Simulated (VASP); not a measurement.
# Ti2C (R-3m) in VASP: single point with PBE

Aim: the single point of Ti2C with PBE.

Program: VASP 6.6.1. These are calculated values, not measurements. Logs are shortened: lines on timing, memory, paths and dates and some standing lists are left out, and cuts for length are marked.

### 1 The crystal as given

It takes space group R-3m (No. 166, trigonal). Conventional cell: a = 3.081 Å, b = 3.081 Å, c = 14.441 Å, α = 90.00°, β = 90.00°, γ = 120.00°. Ti (site symmetry 3m) is surrounded by 3 C at 2.11 Å. Around C (site symmetry -3m) lie 6 Ti at 2.11 Å.

The cell comes from a database or a generator and needn't be the stable form of this composition.

### 2 Single point, PBE

INCAR

```
PREC     = Accurate       # precision mode
ENCUT    = 520            # plane-wave cutoff, eV
EDIFF    = 1E-7           # SCF threshold, eV
ISMEAR   = -1             # smearing method
SIGMA    = 0.05           # smearing width, eV
LREAL    = False          # projectors in reciprocal space
LASPH    = True           # aspherical terms in the spheres
NELM     = 100            # most SCF steps
ALGO     = Normal         # electronic algorithm
ISIF     = 2              # what is computed and relaxed
LWAVE    = False          # write WAVECAR
LCHARG   = True           # write CHGCAR
GGA      = PE             # functional
LELF     = True           # ELF
LVHAR    = True         
NBANDS   = 21             # bands
```

KPOINTS

```
regular mesh
0
Gamma
  10 10 10
```

POSCAR

```
Ti2C
1.0
    1.5407000000      0.8895200000      4.8137700000
   -1.5407000000      0.8895200000      4.8137700000
    0.0000000000     -1.7790500000      4.8137700000
Ti C
2 1
Direct
    0.2455000000      0.2455000000      0.2455000000
    0.7545000000      0.7545000000      0.7545000000
    0.5000000000      0.5000000000      0.5000000000
```

Potentials or basis: VASP PAW PBE potentials, release 64 (Ti_sv, C).

The run is started by

```sh
$ cat potpaw_PBE.64/Ti_sv/POTCAR potpaw_PBE.64/C/POTCAR > POTCAR
$ mpirun -np 1 vasp_std > vasp.out
```

OUTCAR:

```text
PREC = Accurate
   ENCUT = 520
   EDIFF = 1E-7
   ISMEAR = -1
   LREAL = False
   LASPH = True
   NELM = 100
   ISIF = 2
   GGA = PE

 ion  position               nearest neighbor table
   1  0.245  0.245  0.245-   3 2.11   3 2.11   3 2.11   2 2.89   2 2.89   2 2.89
   2  0.755  0.755  0.755-   3 2.11   3 2.11   3 2.11   1 2.89   1 2.89   1 2.89
   3  0.500  0.500  0.500-   1 2.11   1 2.11   2 2.11   2 2.11   1 2.11   2 2.11

  LATTYP: Found a trigonal (rhomboedric) cell.
 ALAT       =     5.1319960964
 COS(alpha) =     0.8197424242

  Lattice vectors:

 A1 = (   1.5407000000,   0.8895200000,   4.8137700000)
 A2 = (  -1.5407000000,   0.8895200000,   4.8137700000)
 A3 = (   0.0000000000,  -1.7790500000,   4.8137700000)

Analysis of symmetry for initial positions (statically):
=====================================================================
 Subroutine PRICEL returns:
 Original cell was already a primitive cell.

 Routine SETGRP: Setting up the symmetry group for a
 trigonal (rhombohedral) supercell.

 Subroutine GETGRP returns: Found 12 space group operations
 (whereof 12 operations were pure point group operations)
 out of a pool of 12 trial point group operations.

The static configuration has the point symmetry D_3d.

Analysis of symmetry for dynamics (positions and initial velocities):
=====================================================================
 Subroutine PRICEL returns:
 Original cell was already a primitive cell.

 Routine SETGRP: Setting up the symmetry group for a
 trigonal (rhombohedral) supercell.

 Subroutine GETGRP returns: Found 12 space group operations
 (whereof 12 operations were pure point group operations)
 out of a pool of 12 trial point group operations.

The dynamic configuration has the point symmetry D_3d.

 Subroutine INISYM returns: Found 12 space group operations
 (whereof 12 operations are pure point group operations),
 and found     1 'primitive' translations

----------------------------------------------------------------------------------------

                                     Primitive cell

  volume of cell :      39.5833

  direct lattice vectors                    reciprocal lattice vectors
     1.540700000  0.889520000  4.813770000     0.324527812  0.187366267  0.069245925
    -1.540700000  0.889520000  4.813770000    -0.324527812  0.187366267  0.069245925
     0.000000000 -1.779050000  4.813770000     0.000000000 -0.374732535  0.069245536

  length of vectors
     5.131996096  5.131996096  5.131997712     0.381076655  0.381076655  0.381076655

  position of ions in fractional coordinates (direct lattice)
     0.245500000  0.245500000  0.245500000
     0.754500000  0.754500000  0.754500000
     0.500000000  0.500000000  0.500000000

  ion indices of the primitive-cell ions
   primitive index   ion index
                 1           1
                 2           2
                 3           3

----------------------------------------------------------------------------------------

 KPOINTS: regular mesh

Automatic generation of k-mesh.
 Grid dimensions read from file:
 generate k-points for:   10   10   10

 Generating k-lattice:

  Cartesian coordinates                     Fractional coordinates (reciprocal lattice)
     0.032452781  0.018736627  0.006924593     0.100000000  0.000000000  0.000000000
    -0.032452781  0.018736627  0.006924593     0.000000000  0.100000000  0.000000000
     0.000000000 -0.037473253  0.006924554     0.000000000  0.000000000  0.100000000

  Length of vectors
     0.038107666  0.038107666  0.038107665

  Shift w.r.t. Gamma in fractional coordinates (k-lattice)
     0.000000000  0.000000000  0.000000000

 Subroutine IBZKPT returns following result:
 ===========================================

 Found    116 irreducible k-points:

 Following reciprocal coordinates:
            Coordinates               Weight
  0.000000  0.000000  0.000000      1.000000
  0.100000  0.000000 -0.000000      6.000000
  0.200000  0.000000 -0.000000      6.000000
  0.300000  0.000000  0.000000      6.000000
  0.400000  0.000000  0.000000      6.000000
  0.500000  0.000000  0.000000      3.000000
[... 16 lines left out ...]
  0.300000  0.300000  0.000000      6.000000
  0.400000  0.300000 -0.000000     12.000000
 [... further k-points ...]
   k-points           NKPTS =    116   k-points in BZ     NKDIM =    116   number of bands    NBANDS=     21
   number of dos      NEDOS =    301   number of ions     NIONS =      3
   total plane-waves  NPLWV =  64000
   dimension x,y,z NGX =    40 NGY =   40 NGZ =   40
   dimension x,y,z NGXF=    80 NGYF=   80 NGZF=   80
   ions per type =               2   1
   NGX,Y,Z   is equivalent  to a cutoff of  12.96, 12.96, 12.96 a.u.
   NGXF,Y,Z  is equivalent  to a cutoff of  25.92, 25.92, 25.92 a.u.
 SYSTEM =  unknown system
   PREC   = accura    normal or accurate (medium, high low for compatibility)
   ISTART =      0    job   : 0-new  1-cont  2-samecut
   ICHARG =      2    charge: 1-file 2-atom 10-const
   ISPIN  =      1    spin polarized calculation?
   LNONCOLLINEAR =      F non collinear calculations
   LSORBIT =      F    spin-orbit coupling
   LASPH  =      T    aspherical Exc in radial PAW
   ENCUT  =  520.0 eV  38.22 Ry    6.18 a.u.   9.54  9.54  9.54*2*pi/ulx,y,z
   NELM   =    100;   NELMIN=  2; NELMDL= -5     # of ELM steps
   EDIFF  = 0.1E-06   stopping-criterion for ELM
   LREAL  =      F    real-space projection
   EDIFFG = 0.1E-05   stopping-criterion for IOM
   NSW    =      0    number of steps for IOM
   IBRION =     -1    ionic relax: 0-MD 1-quasi-New 2-CG
   NFREE  =      0    steps in history (QN), initial steepest desc. (CG)
   ISIF   =      2    stress and relaxation
   ISYM   =      2    0-nonsym 1-usesym 2-fastsym
   POTIM  = 0.5000    time-step for ionic-motion
   TEBEG  =    0.0;   TEEND  =   0.0 temperature during run
   PSTRESS=    0.0 pullay stress
   NELECT =      28.0000    total number of electrons
   NUPDOWN=      -1.0000    fix difference up-down
   EMIN   =  10.00;   EMAX   =-10.00  energy-range for DOS
   EFERMI =   0.00;   METHOD = LEGACY
   ISMEAR =    -1;   SIGMA  =   0.05  broadening in eV -4-tet -1-fermi 0-gaus
   EFERMI_NEDOS =   21; number of points for ismear=-14 and -15
   IALGO  =     38    algorithm
   IMIX   =      4    mixing-type and parameters
     AMIX     =   0.40;   BMIX     =  1.00
     AMIX_MAG =   1.60;   BMIX_MAG =  1.00
  volume/ion in A,a.u.               =      13.19        89.04
  Fermi-wavevector in a.u.,A,eV,Ry     =   1.458669  2.756485 28.949335  2.127716
  Thomas-Fermi vector in A             =   2.575327
   LORBIT       =      0    0 simple, 1 ext, 2 COOP (PROOUT), +10 PAW based schemes
   GGA     = PE    functional components
   LHFCALC =     F    Hartree Fock is set to
   AEXX    =    0.0000 exact exchange contribution
   IVDW    =     0    specifies the selected vdW correction
   LEPSILON=     F    determine dielectric tensor
   LRPA    =     F    only Hartree local field effects (RPA)
 non-spin polarized calculation
  energy-cutoff  :      520.00
  volume of cell :       39.58
 maximum number of plane-waves:      1079
 NGX is ok and might be reduce to    40
   NGX = 19   NGY = 19   NGZ = 19

 number of electron      28.0000004 magnetization

 Free energy of the ion-electron system (eV)
  ---------------------------------------------------
  ext. energy  EPLUGINS =         0.00000000
  ---------------------------------------------------
  free energy    TOTEN  =       -26.83757986 eV

  energy without entropy =      -26.82009444  energy(sigma->0) =      -26.82883715

 E-fermi :   8.3851     XC(G=0): -11.8250

 val. band max:        8.3781660008   @ k =  -0.4000   0.5000   0.4000
 cond. band min:       8.4185058406   @ k =   0.3000   0.2000   0.1000
 fundamental gap:      0.0403398399
 Fermi energy:         8.3851475800

 k-point     1 :       0.0000    0.0000    0.0000
  band No.  band energies     occupation
      1     -48.3843      2.00000
      2     -48.2842      2.00000
      3     -24.9562      2.00000
      4     -24.4396      2.00000
      5     -24.4396      2.00000
      6     -24.3973      2.00000
[... 13 lines left out ...]
     20      11.3571      0.00000
     21      12.4133      0.00000

 k-point     2 :       0.1000    0.0000   -0.0000
  band No.  band energies     occupation
      1     -48.3778      2.00000
      2     -48.2824      2.00000
      3     -24.9393      2.00000
      4     -24.4733      2.00000
      5     -24.4472      2.00000
      6     -24.4034      2.00000
[... 13 lines left out ...]
     20      11.4205      0.00000
     21      12.5894      0.00000

 k-point     3 :       0.2000    0.0000   -0.0000
  band No.  band energies     occupation
      1     -48.3602      2.00000
      2     -48.2786      2.00000
      3     -24.8925      2.00000
      4     -24.5573      2.00000
      5     -24.4800      2.00000
      6     -24.4668      2.00000
[... 13 lines left out ...]
     20      11.6183      0.00000
     21      13.0180      0.00000

 k-point     4 :       0.3000    0.0000    0.0000
  band No.  band energies     occupation
      1     -48.3361      2.00000
      2     -48.2760      2.00000
      3     -24.8294      2.00000
      4     -24.6584      2.00000
      5     -24.5755      2.00000
      6     -24.4910      2.00000
[... 13 lines left out ...]
     20      11.6877      0.00000
     21      13.5003      0.00000

 k-point     5 :       0.4000    0.0000    0.0000
  band No.  band energies     occupation
      1     -48.3123      2.00000
      2     -48.2782      2.00000
      3     -24.7864      2.00000
      4     -24.7317      2.00000
      5     -24.6286      2.00000
      6     -24.5214      2.00000
[... 13 lines left out ...]
     20      11.6938      0.00000
     21      12.6804      0.00000
[... 382 lines left out ...]
     20      12.7031      0.00000
     21      12.9453      0.00000

 k-point    22 :      -0.2000    0.2000    0.0000
  band No.  band energies     occupation
      1     -48.3268      2.00000
      2     -48.2728      2.00000
      3     -24.8167      2.00000
      4     -24.6499      2.00000
      5     -24.6449      2.00000
      6     -24.5089      2.00000
[... 13 lines left out ...]
     20      12.8358      0.00000
     21      12.9289      0.00000

 k-point    23 :       0.3000    0.3000    0.0000
  band No.  band energies     occupation
      1     -48.3351      2.00000
      2     -48.2770      2.00000
      3     -24.8541      2.00000
      4     -24.7074      2.00000
      5     -24.5377      2.00000
      6     -24.5178      2.00000
[... 13 lines left out ...]
     20      11.6746      0.00000
     21      12.8552      0.00000

 k-point    24 :       0.4000    0.3000   -0.0000
  band No.  band energies     occupation
      1     -48.3212      2.00000
      2     -48.2759      2.00000
      3     -24.8418      2.00000
      4     -24.7640      2.00000
      5     -24.5721      2.00000
      6     -24.5213      2.00000
[... 13 lines left out ...]
     20      12.1228      0.00000
     21      12.8658      0.00000

 [... further k-points ...]
[... 5 lines left out ...]
  --------------------------------------------------------------------------------------
  -------------------------------------------------------------------------------------
  Total        0.1544787      0.1544786      0.2280708      0.0000000     -0.0000002      0.0000000
  in kB        6.2526935      6.2526903      9.2314139      0.0000000     -0.0000064      0.0000000
  external PRESSURE =       7.2455992 kB  Pullay stress =       0.0000000 kB

 VOLUME and BASIS-vectors are now :
 -----------------------------------------------------------------------------
  energy-cutoff  :      520.00
  volume of cell :       39.58
      direct lattice vectors                 reciprocal lattice vectors
     1.540700000  0.889520000  4.813770000     0.324527812  0.187366267  0.069245925
    -1.540700000  0.889520000  4.813770000    -0.324527812  0.187366267  0.069245925
     0.000000000 -1.779050000  4.813770000     0.000000000 -0.374732535  0.069245536

 POSITION                                       TOTAL-FORCE (eV/Angst)
 -----------------------------------------------------------------------------------
      0.00000     -0.00000      3.54534         0.000000     -0.000000      0.042442
      0.00000     -0.00001     10.89597         0.000000      0.000000     -0.042442
      0.00000     -0.00001      7.22065         0.000000      0.000000      0.000000
 -----------------------------------------------------------------------------------
    total drift:                                0.000000     -0.000000      0.000000

  FREE ENERGIE OF THE ION-ELECTRON SYSTEM (eV)
  ---------------------------------------------------
  free  energy   TOTEN  =       -26.8375798588 eV

  energy  without entropy=      -26.8200944394  energy(sigma->0) =      -26.82883715
```

It took 2.2 min on 1 thread of Intel Xeon 6975P-C (Granite Rapids), shared host; peak memory 0.28 GiB.

Results:

| Property | Result |
| --- | --- |
| Free energy | -26.8376 eV |
| Pressure | 0.7 GPa |
| Largest force | 0.042 eV/Å |
| Band gap on the k mesh | none (metal or under the smearing width) |

Forces on the atoms (eV/Å):
```
Ti   0.000  0.000  0.042
Ti   0.000  0.000 -0.042
C    0.000  0.000  0.000
```
